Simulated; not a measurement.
**RbMnSe2 under changes of volume**

One of the cells (28.888 Å³/atom); the others are scaled copies at fixed shape and fractional positions:

```xyz
4
Lattice="-2.0218 2.0218 7.0671 2.0218 -2.0218 7.0671 2.0218 2.0218 -7.0671" Properties=species:S:1:pos:R:3 pbc="T T T"
Rb    0.0000    0.0000    0.0000
Se    0.0000    0.0000    4.9105
Se    0.0000    0.0000    9.2237
Mn    2.0218    0.0000    3.5335
```

The cell comes from a database or a generator and needn't be the stable form of this composition.

```yaml
Program: an electronic-structure code
Functional: PBE
Potentials_or_basis: built-in PAW
Cutoff: "420 eV (not typed: the program's choice for these potentials)"
k_mesh: 9 × 9 × 9
Occupations: fermi-dirac, width 0.05 eV
Spin: collinear spin, ferromagnetic start
Starting_moments: "[0.0, 0.0, 0.0, 4.0] μB"
```

```tsv
volume (Å³/atom)	energy over the lowest point (meV/atom)	pressure (GPa)	largest force (eV/Å)
27.154	10.87	2.3	0.247
27.732	4.22	1.4	0.147
28.310	0.71	0.6	0.056
28.888	0.00	-0.1	0.027
29.465	1.78	-0.8	0.103
30.043	5.78	-1.4	0.173
30.621	?	?	?
```

**Question.** What does the run at 30.621 Å³/atom give?

**Answer.** Energy over the lowest point 11.75 meV/atom; pressure -1.9 GPa; largest force 0.236 eV/Å.

Worked out: A Birch-Murnaghan fit of order 3 (a polynomial in V^(-2/3)) to the other rows has its minimum at 28.75 Å³/atom with B0 = V·E''(V) = 35 GPa and B' = 4.7 at fixed shape and positions, which overstates the stiffness. It gives 11.76 meV/atom at 30.621 Å³/atom, against the run's 11.75, and -dE/dV = -1.9 GPa, against -1.9.

Energies are extrapolated to zero smearing.

Caveats: a cell with one magnetic atom can't hold antiferromagnetic order, which such compounds often take.

Cost: 7 timed runs behind this (PBE single point; inputs of 4 atoms) took 46 to 74 s of wall time each (median 61 s), on 2 threads of Intel Xeon at 2.7 GHz. Launch command: `dft run input.yaml --threads 2 --pin off --max-ram 5120MiB --backend cpu --events-out ev --progress --plain --runs-dir out`. The hosts were shared, and the program was a development build.
